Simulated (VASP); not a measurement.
# HfB (Fm-3m) in VASP: a series of runs

Aim: see how the results for HfB move with the level of theory and the settings. Levels: LDA, PBE, PBEsol. Tasks: relaxation of cell and atoms, single point.

Everything below comes from runs of VASP 6.6.1. Logs are shortened: lines on timing, memory, paths and dates and some standing lists are left out, and cuts for length are marked.

### Step 1. The crystal as given

Symmetry: Fm-3m, No. 225, cubic system. The conventional cell has a = 4.620 Å, b = 4.620 Å, c = 4.620 Å, α = 90.00°, β = 90.00°, γ = 90.00°. Around Hf (site symmetry m-3m) lie 6 B at 2.31 Å. Around B (site symmetry m-3m) lie 6 Hf at 2.31 Å.

### Step 2. Relaxation of cell and atoms, LDA, target pressure 30 GPa, at which the enthalpy is minimised

Input file INCAR:

```
ALGO = Fast
EDIFF = 1E-6
EDIFFG = -0.01
ENCUT = 600
GGA = CA
IBRION = 2
ISIF = 3
ISMEAR = -1
LASPH = T
LCHARG = F
LREAL = F
LWAVE = F
NELM = 80
NSW = 60
PREC = Accurate
PSTRESS = 300
SIGMA = 0.05
```

Input file KPOINTS:

```
k-points
0
Gamma
  10 10 10
```

Input file POSCAR:

```
HfB
1.0
    0.0000000000      2.3100000000      2.3100000000
    2.3100000000      0.0000000000      2.3100000000
    2.3100000000      2.3100000000      0.0000000000
Hf B
1 1
Direct
    0.5000000000      0.5000000000      0.5000000000
    0.0000000000      0.0000000000      0.0000000000
```

Potentials or basis: VASP PAW LDA potentials, release 64 (Hf_pv, B).

Command:

```console
cat potpaw_LDA.64/Hf_pv/POTCAR potpaw_LDA.64/B/POTCAR > POTCAR
mpirun -np 1 vasp_std > vasp.out
```

OUTCAR:

```text
EDIFF = 1E-6
   EDIFFG = -0.01
   ENCUT = 600
   GGA = CA
   IBRION = 2
   ISIF = 3
   ISMEAR = -1
   LASPH = T
   LREAL = F
   NELM = 80
   NSW = 60
   PREC = Accurate
   PSTRESS = 300

 ion  position               nearest neighbor table
   1  0.500  0.500  0.500-   2 2.31   2 2.31   2 2.31   2 2.31   2 2.31   2 2.31
   2  0.000  0.000  0.000-   1 2.31   1 2.31   1 2.31   1 2.31   1 2.31   1 2.31

  LATTYP: Found a face centered cubic cell.
 ALAT       =     4.6200000000

  Lattice vectors:

 A1 = (   0.0000000000,   2.3100000000,   2.3100000000)
 A2 = (   2.3100000000,   0.0000000000,   2.3100000000)
 A3 = (   2.3100000000,   2.3100000000,   0.0000000000)

Analysis of symmetry for initial positions (statically):
=====================================================================
 Subroutine PRICEL returns:
 Original cell was already a primitive cell.

 Routine SETGRP: Setting up the symmetry group for a
 face centered cubic supercell.

 Subroutine GETGRP returns: Found 48 space group operations
 (whereof 48 operations were pure point group operations)
 out of a pool of 48 trial point group operations.

The static configuration has the point symmetry O_h .

Analysis of symmetry for dynamics (positions and initial velocities):
=====================================================================
 Subroutine PRICEL returns:
 Original cell was already a primitive cell.

 Routine SETGRP: Setting up the symmetry group for a
 face centered cubic supercell.

 Subroutine GETGRP returns: Found 48 space group operations
 (whereof 48 operations were pure point group operations)
 out of a pool of 48 trial point group operations.

The dynamic configuration has the point symmetry O_h .

 Subroutine INISYM returns: Found 48 space group operations
 (whereof 48 operations are pure point group operations),
 and found     1 'primitive' translations

----------------------------------------------------------------------------------------

                                     Primitive cell

  volume of cell :      24.6528

  direct lattice vectors                    reciprocal lattice vectors
     0.000000000  2.310000000  2.310000000    -0.216450216  0.216450216  0.216450216
     2.310000000  0.000000000  2.310000000     0.216450216 -0.216450216  0.216450216
     2.310000000  2.310000000  0.000000000     0.216450216  0.216450216 -0.216450216

  length of vectors
     3.266833329  3.266833329  3.266833329     0.374902772  0.374902772  0.374902772

  position of ions in fractional coordinates (direct lattice)
     0.500000000  0.500000000  0.500000000
     0.000000000  0.000000000  0.000000000

  ion indices of the primitive-cell ions
   primitive index   ion index
                 1           1
                 2           2

----------------------------------------------------------------------------------------

 KPOINTS: k-points

Automatic generation of k-mesh.
 Grid dimensions read from file:
 generate k-points for:   10   10   10

 Generating k-lattice:

  Cartesian coordinates                     Fractional coordinates (reciprocal lattice)
    -0.021645022  0.021645022  0.021645022     0.100000000  0.000000000  0.000000000
     0.021645022 -0.021645022  0.021645022     0.000000000  0.100000000  0.000000000
     0.021645022  0.021645022 -0.021645022     0.000000000  0.000000000  0.100000000

  Length of vectors
     0.037490277  0.037490277  0.037490277

  Shift w.r.t. Gamma in fractional coordinates (k-lattice)
     0.000000000  0.000000000  0.000000000

 Subroutine IBZKPT returns following result:
 ===========================================

 Found     47 irreducible k-points:

 Following reciprocal coordinates:
            Coordinates               Weight
  0.000000  0.000000  0.000000      1.000000
  0.100000  0.000000  0.000000      8.000000
  0.200000  0.000000  0.000000      8.000000
  0.300000  0.000000  0.000000      8.000000
  0.400000  0.000000  0.000000      8.000000
  0.500000  0.000000  0.000000      4.000000
[... 16 lines left out ...]
  0.300000  0.300000  0.000000      6.000000
  0.400000  0.300000  0.000000     24.000000
 [... further k-points ...]
   k-points           NKPTS =     47   k-points in BZ     NKDIM =     47   number of bands    NBANDS=     10
   number of dos      NEDOS =    301   number of ions     NIONS =      2
   total plane-waves  NPLWV =  21952
   dimension x,y,z NGX =    28 NGY =   28 NGZ =   28
   dimension x,y,z NGXF=    56 NGYF=   56 NGZF=   56
   ions per type =               1   1
   NGX,Y,Z   is equivalent  to a cutoff of  14.25, 14.25, 14.25 a.u.
   NGXF,Y,Z  is equivalent  to a cutoff of  28.50, 28.50, 28.50 a.u.
 SYSTEM =  unknown system
   PREC   = accura    normal or accurate (medium, high low for compatibility)
   ISTART =      0    job   : 0-new  1-cont  2-samecut
   ICHARG =      2    charge: 1-file 2-atom 10-const
   ISPIN  =      1    spin polarized calculation?
   LNONCOLLINEAR =      F non collinear calculations
   LSORBIT =      F    spin-orbit coupling
   LASPH  =      T    aspherical Exc in radial PAW
   ENCUT  =  600.0 eV  44.10 Ry    6.64 a.u.   6.52  6.52  6.52*2*pi/ulx,y,z
   NELM   =     80;   NELMIN=  2; NELMDL= -5     # of ELM steps
   EDIFF  = 0.1E-05   stopping-criterion for ELM
   LREAL  =      F    real-space projection
   EDIFFG = -.1E-01   stopping-criterion for IOM
   NSW    =     60    number of steps for IOM
   IBRION =      2    ionic relax: 0-MD 1-quasi-New 2-CG
   NFREE  =      1    steps in history (QN), initial steepest desc. (CG)
   ISIF   =      3    stress and relaxation
   ISYM   =      2    0-nonsym 1-usesym 2-fastsym
   POTIM  = 0.5000    time-step for ionic-motion
   TEBEG  =    0.0;   TEEND  =   0.0 temperature during run
   PSTRESS=  300.0 pullay stress
   NELECT =      13.0000    total number of electrons
   NUPDOWN=      -1.0000    fix difference up-down
   EMIN   =  10.00;   EMAX   =-10.00  energy-range for DOS
   EFERMI =   0.00;   METHOD = LEGACY
   ISMEAR =    -1;   SIGMA  =   0.05  broadening in eV -4-tet -1-fermi 0-gaus
   EFERMI_NEDOS =   21; number of points for ismear=-14 and -15
   IALGO  =     68    algorithm
   IMIX   =      4    mixing-type and parameters
     AMIX     =   0.40;   BMIX     =  1.00
     AMIX_MAG =   1.60;   BMIX_MAG =  1.00
  volume/ion in A,a.u.               =      12.33        83.18
  Fermi-wavevector in a.u.,A,eV,Ry     =   1.322617  2.499383 23.800871  1.749315
  Thomas-Fermi vector in A             =   2.452285
   LORBIT       =      0    0 simple, 1 ext, 2 COOP (PROOUT), +10 PAW based schemes
   GGA     = CA    functional components
   LHFCALC =     F    Hartree Fock is set to
   AEXX    =    0.0000 exact exchange contribution
   IVDW    =     0    specifies the selected vdW correction
   LEPSILON=     F    determine dielectric tensor
   LRPA    =     F    only Hartree local field effects (RPA)
 conjugate gradient relaxation of ions
 non-spin polarized calculation
 RMM-DIIS sequential band-by-band and
  energy-cutoff  :      600.00
  volume of cell :       24.65
 maximum number of plane-waves:       869
 NGX is ok and might be reduce to    28
   NGX = 13   NGY = 13   NGZ = 13

--------------------------------------- Ionic step        1  -------------------------------------------

 number of electron      13.0000000 magnetization

 Free energy of the ion-electron system (eV)
  ---------------------------------------------------
  ext. energy  EPLUGINS =         0.00000000
  ---------------------------------------------------
  free energy    TOTEN  =       -18.87226951 eV

  energy without entropy =      -18.86192164  energy(sigma->0) =      -18.86709557

------------------------ aborting loop because EDIFF is reached ----------------------------------------

  FORCE on cell =-STRESS in cart. coord.  units (eV):
  Direction    XX          YY          ZZ          XY          YZ          ZX
  --------------------------------------------------------------------------------------
  -------------------------------------------------------------------------------------
  Total        3.0345590      3.0345590      3.0345590      0.0000000      0.0000000      0.0000000
  in kB      197.2151310    197.2151310    197.2151310      0.0000000      0.0000000      0.0000000
  external PRESSURE =    -102.7848690 kB  Pullay stress =     300.0000000 kB
[... 99 lines left out ...]
  enthalpy is  TOTEN    =       -14.2852891379 eV   P V=        4.4552024220

--------------------------------------- Ionic step        4  -------------------------------------------

 number of electron      12.9999999 magnetization

 Free energy of the ion-electron system (eV)
  ---------------------------------------------------
  ext. energy  EPLUGINS =         0.00000000
  ---------------------------------------------------
  free energy    TOTEN  =       -18.73600540 eV

  energy without entropy =      -18.72726533  energy(sigma->0) =      -18.73163537

 E-fermi :   5.3152     XC(G=0): -12.6263

 val. band max:        5.2600610234   @ k =  -0.2000   0.1000   0.0000
 cond. band min:       5.3480684704   @ k =   0.5000   0.3000   0.1000
 fundamental gap:      0.0880074470
 Fermi energy:         5.3151868848

 k-point     1 :       0.0000    0.0000    0.0000
  band No.  band energies     occupation
      1     -22.6316      2.00000
      2     -22.6316      2.00000
      3     -22.6316      2.00000
      4      -4.2108      2.00000
      5       7.4926      0.00000
      6       7.4926      0.00000
      7       7.4926      0.00000
      8       9.3982      0.00000
      9       9.3982      0.00000
     10       9.3982      0.00000
[... 287 lines left out ...]
 k-point    24 :       0.4000    0.3000    0.0000
  band No.  band energies     occupation
      1     -23.2653      2.00000
      2     -22.8885      2.00000
      3     -22.8617      2.00000
      4      -1.1940      2.00000
      5       3.2322      2.00000
      6       4.4767      2.00000
      7       6.7630      0.00000
      8       7.6070      0.00000
      9      11.8685      0.00000
     10      13.5335      0.00000

 [... further k-points ...]

------------------------ aborting loop because EDIFF is reached ----------------------------------------

  FORCE on cell =-STRESS in cart. coord.  units (eV):
  Direction    XX          YY          ZZ          XY          YZ          ZX
  --------------------------------------------------------------------------------------
  -------------------------------------------------------------------------------------
  Total        4.4440291      4.4440291      4.4440291     -0.0000000      0.0000000      0.0000000
  in kB      299.5508937    299.5508937    299.5508937     -0.0000000      0.0000000      0.0000000
  external PRESSURE =      -0.4491063 kB  Pullay stress =     300.0000000 kB
[... 17 lines left out ...]
  FREE ENERGIE OF THE ION-ELECTRON SYSTEM (eV)
  ---------------------------------------------------
  free  energy   TOTEN  =       -18.7360054016 eV

  energy  without entropy=      -18.7272653322  energy(sigma->0) =      -18.73163537

  enthalpy is  TOTEN    =       -14.2853135671 eV   P V=        4.4506918346

 reached required accuracy - stopping structural energy minimisation
```

It took 29 s on 1 thread of Intel Xeon Platinum 8488C (Sapphire Rapids), shared host; peak memory 0.15 GiB.

Results:

* Free energy: -18.7360 eV
* Relaxed volume: 11.88 Å³/atom
* Relaxed cell: a = 3.227 Å, b = 3.227 Å, c = 3.227 Å, α = 60.00°, β = 60.00°, γ = 60.00°
* Space group after relaxing (to 0.05 Å): Fm-3m (No. 225)
* Energy change on relaxing (the enthalpy is what falls): +68.1 meV/atom
* Ionic steps: 4
* Pressure after relaxing: 30.0 GPa
* Band gap on the k mesh: none (metal or under the smearing width)

Step by step:
```
step  energy change (eV)  largest force (eV/Å)  pressure (GPa)  volume (Å³)
   1              0.0000                0.0000           19.72        24.65
   2              0.6281                0.0000           57.66        21.94
   3              0.1318                0.0000           29.67        23.79
   4              0.1363                0.0000           29.96        23.77
```

Final structure:
```yaml
crystal:
  lattice:
    - [0.00000, 2.28207, 2.28207]
    - [2.28207, 0.00000, 2.28207]
    - [2.28207, 2.28207, 0.00000]
  atoms:
    - { symbol: Hf, position: [0.50000, 0.50000, 0.50000] }
    - { symbol: B, position: [0.00000, 0.00000, 0.00000] }
```

Caveat: the cell is relaxed towards a set pressure, so the enthalpy falls and the energy may rise.

### Step 3. Single point, PBE

Input file INCAR:

```
ALGO     = Normal         # electronic algorithm
EDIFF    = 1E-6           # SCF threshold, eV
ENCUT    = 450            # plane-wave cutoff, eV
GGA      = PE             # functional
ISIF     = 2              # what is computed and relaxed
ISMEAR   = 0              # smearing method
LASPH    = True           # aspherical terms in the spheres
LCHARG   = True           # write CHGCAR
LELF     = True           # ELF
LREAL    = False          # projectors in reciprocal space
LVHAR    = True         
LWAVE    = False          # write WAVECAR
NELM     = 80             # most SCF steps
PREC     = Accurate       # precision mode
SIGMA    = 0.02           # smearing width, eV
```

Input file KPOINTS:

```
k-points
0
Gamma
  5 5 5
```

POSCAR is that of step 2.

Potentials or basis: VASP PAW PBE potentials, release 64 (Hf_sv_GW, B_GW).

Command:

```console
cat potpaw_PBE.64/Hf_sv_GW/POTCAR potpaw_PBE.64/B_GW/POTCAR > POTCAR
mpirun -np 1 vasp_std > vasp.out
```

Wall time 3.5 s (1 thread of AMD EPYC 9R45 (Zen 5), shared host); peak memory 0.11 GiB.

Results (log left out):

```
Free energy            : -19.9823 eV
Pressure               : 31.2 GPa
Band gap on the k mesh : none (metal or under the smearing width)
```

Levels at points of the mesh, in eV from the Fermi level:
| k point | band 5 | band 6 | band 7 | band 8 | band 9 | band 10 |
| --- | --- | --- | --- | --- | --- | --- |
| (0.00, 0.00, 0.00) | -9.80 | 1.95 | 1.95 | 1.95 | 3.79 | 3.79 |

Caveat: the k mesh is coarse (spacing up to 0.47 Å⁻¹), so the values aren't converged; the pressure on the cell as given is tens of GPa. The run has no spin-orbit coupling, so splittings on Hf are missing.

### Step 4. Single point, PBEsol

Input file INCAR:

```
SYSTEM = HfB
PREC     = Accurate       ! precision mode
ENCUT    = 520            ! plane-wave cutoff, eV
EDIFF    = 1E-7           ! SCF threshold, eV
ISMEAR   = 0              ! smearing method
SIGMA    = 0.1            ! smearing width, eV
LREAL    = .False.        ! projectors in reciprocal space
LASPH    = .True.         ! aspherical terms in the spheres
NELM     = 60             ! most SCF steps
ALGO     = Normal         ! electronic algorithm
ISIF     = 2              ! what is computed and relaxed
LWAVE    = .False.        ! write WAVECAR
LCHARG   = .True.         ! write CHGCAR
GGA      = PS             ! functional
LELF     = .True.         ! ELF
LVHAR    = .True.
```

Input file KPOINTS:

```
regular mesh
0
Gamma
  10 10 10
  0 0 0
```

POSCAR is that of step 3.

Potentials or basis: VASP PAW PBE potentials, release 64 (Hf_pv, B).

Command:

```console
cat potpaw_PBE.64/Hf_pv/POTCAR potpaw_PBE.64/B/POTCAR > POTCAR
mpirun -np 1 vasp_std > vasp.out
```

Wall time 8.8 s (1 thread of Intel Xeon Platinum 8488C (Sapphire Rapids), shared host); peak memory 0.14 GiB.

It converged, with:

```yaml
Free_energy: -18.2038 eV
Pressure: 24.3 GPa
Band_gap_on_the_k_mesh: none (metal or under the smearing width)
```

Levels at points of the mesh, in eV from the Fermi level:
```tsv
k point	band 3	band 4	band 5	band 6	band 7	band 8	band 9	band 10
(0.00, 0.00, 0.00)	-28.22	-9.54	2.18	2.18	2.18	4.02	4.02	4.02
(0.50, 0.00, 0.00)	-28.30	-5.02	-3.97	-1.35	-1.35	6.54	6.54	7.59
(0.50, 0.50, 0.00)	-28.48	-6.68	-1.12	-0.87	2.42	2.42	6.26	7.91
```

Caveat: so large a pressure means that the cell lies far from this level's equilibrium, or that cutoff or potentials fall short; the potentials were made for another functional, which shifts forces and pressure.

(Part 1 of 2 ends here.)
